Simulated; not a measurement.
**K2Te with a K vacancy: gradients before and after relaxing the atoms**

Start: a supercell of K2Te (antifluorite type, Fm-3m) built from a COD entry, with all atoms left at the host's positions.

```cif
data_K15Te8
_symmetry_space_group_name_H-M 'F-43m'
_symmetry_Int_Tables_number 216
_cell_length_a 16.3040
_cell_length_b 16.3040
_cell_length_c 16.3040
_cell_angle_alpha 90.000
_cell_angle_beta 90.000
_cell_angle_gamma 90.000
loop_
_atom_site_label
_atom_site_type_symbol
_atom_site_symmetry_multiplicity
_atom_site_Wyckoff_symbol
_atom_site_fract_x
_atom_site_fract_y
_atom_site_fract_z
K1 K 24 g 0.7500 0.0000 0.7500
K7 K 4 b 0.0000 0.5000 0.0000
K8 K 4 d 0.7500 0.7500 0.7500
K9 K 24 f 0.0000 0.7500 0.0000
K15 K 4 c 0.2500 0.2500 0.2500
Te16 Te 16 e 0.3750 0.1250 0.3750
Te19 Te 16 e 0.8750 0.8750 0.6250
```

One atom of each set is listed; the run and its k-mesh use a cell of 23 atoms with edges of 11.53, 11.53, 11.53 Å.

Computed with an electronic-structure code: DFT, PBE, plane waves and PAW, scalar-relativistic, 420 eV cutoff, Γ-centred 2×2×2 k-points, Fermi–Dirac smearing 0.01 eV, cell charge -1.

The largest force at the start is 0.30 eV/Å. Relaxing the ions at fixed cell moves them by 0.218 Å at most (atom 9, K) and 0.120 Å rms.

| site | moved (Å) | first shell before | first shell after | V_zz before (10²¹ V/m²) | η before |
| --- | --- | --- | --- | --- | --- |
| K1 | 0.046 | 4 Te at 3.53 Å, 6 K at 4.08 Å | 4 Te at 3.47–3.56 Å, 6 K at 4.03–4.12 Å | 0.24 | 0.24 |
| K9 | 0.218 | 4 Te at 3.53 Å, 5 K at 4.08 Å | 4 Te at 3.45–3.66 Å, 5 K at 4.08–4.29 Å | 0.27 | 0.62 |
| Te16 | 0.094 | 7 K at 3.53 Å | 7 K at 3.44–3.47 Å | -6.07 | 0.00 |
| Te19 | 0.001 | 8 K at 3.53 Å | 8 K at 3.53–3.66 Å | 1.82 | 0.00 |

**Question.** What are V_zz and η after the relaxation?

**Answer.** 

| site | V_zz after | η after | change of V_zz |
| --- | --- | --- | --- |
| K1 | 0.32 | 0.30 | +0.08 |
| K9 | 1.00 | 0.82 | +0.73 |
| Te16 | -4.25 | 0.00 | +1.82 |
| Te19 | -1.15 | 0.00 | -2.97 |

The largest change of V_zz is on Te19, from 1.82 to -1.15. Small gradients that grow severalfold: K9 (0.27 to 1.00). In per cent, |V_zz| changes by -30 on Te (all sites that start above 0.5, bar those whose gradient vanishes or changes sign or whose main axis turns by over 40°). On K9, K1 V_xx and V_yy change places (or their axes turn by over 50°), so the two values of η hide a larger change. V_zz changes sign on Te19 (same axis). Sites without a gradient aren't listed.

The defect repeats with the cell of 23 atoms, so it feels its images: sites between two images don't show the values beside a lone defect, and zeros or small values of η there can come from the images' arrangement. A uniform background compensates the cell's charge. Without spin–orbit coupling the gradients at and beside Te can be off by some per cent, at some sites by more.
Before: The neighbours have not yet relaxed around the defect (largest force 0.30 eV/Å), so a real crystal will differ.

Cost: of two timed runs behind this (inputs of 23 atoms), the shorter needed 20 s of wall time and the longer 49 s, on one thread of AMD EPYC 9R45 (Zen 5). Launch command: `dft run input.yaml --threads 1 --pin off --max-ram 3072MiB --backend cpu --events-out ev --progress --plain --runs-dir out`. The machines were shared, and the program was a development build.
